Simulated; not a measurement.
Response of CaPb3 to small distortions

```
CELL_PARAMETERS angstrom
4.89100 0.00000 0.00000
0.00000 4.89100 0.00000
0.00000 0.00000 4.89100
ATOMIC_POSITIONS crystal
Ca 0.00000 0.00000 0.00000
Pb 0.00000 0.50000 0.50000
Pb 0.50000 0.00000 0.50000
Pb 0.50000 0.50000 0.00000
```

Atom numbers follow the list: Ca1, Pb2, Pb3, Pb4.

The cell is COD entry 5910096, as deposited and not checked against the literature; nothing was relaxed. It is an old determination, and later ones may differ.

Spin–orbit coupling is left out, though it moves levels of the heavy atoms by tenths of an eV or more.

Computed with DFT, LDA, PAW with the program's default frozen-core files, scalar-relativistic.

Sampling and basis: a Γ-centred 7×7×7 k mesh, Fermi–Dirac smearing of 0.03 eV, cutoff 420 eV, no spin polarisation; the PAW files were made with PBE, and the program remakes their frozen cores for this functional.

The unchanged cell is at -2.37 GPa.

In a metal, stresses and small energies carry noise from the k mesh.

x, y and z are the Cartesian axes of the cell as listed; fractional coordinates follow a strain, and an engineering shear is twice the off-diagonal strain component.

(1) One change gave: energy change +1.8 meV/atom; stress change (xx, yy, zz, yz, xz, xy) 0.04, 0.04, 0.04, -0.36, -0.36, -0.36 GPa, compression positive. Which change was it?
A. equal xy, yz and zx engineering shear strains of +1 %
B. equal xy, yz and zx engineering shear strains of -2 %
C. equal xy, yz and zx engineering shear strains of +2 %
D. equal xy, yz and zx engineering shear strains of -1 %

## Answers

(1) C. For equal xy, yz and zx engineering shear strains of -2 %: energy change +1.6 meV/atom; stress change (xx, yy, zz, yz, xz, xy) 0.04, 0.04, 0.04, 0.31, 0.31, 0.31 GPa, compression positive. For equal xy, yz and zx engineering shear strains of -1 %: energy change +0.4 meV/atom; stress change (xx, yy, zz, yz, xz, xy) 0.01, 0.01, 0.01, 0.16, 0.16, 0.16 GPa, compression positive. For equal xy, yz and zx engineering shear strains of +1 %: energy change +0.5 meV/atom; stress change (xx, yy, zz, yz, xz, xy) 0.01, 0.01, 0.01, -0.18, -0.18, -0.18 GPa, compression positive.

Timing: 5 timed runs behind this (inputs of 4 atoms) took 12 to 21 s of wall time each (median 12 s), on one thread of Arm Neoverse V1 or Intel Xeon Platinum 8488C (Sapphire Rapids). Launch command: `dft run input.yaml --threads 1 --pin off --max-ram 4096MiB --backend cpu --events-out ev --progress --plain --runs-dir out`. The hosts were shared, and the program was a development build.
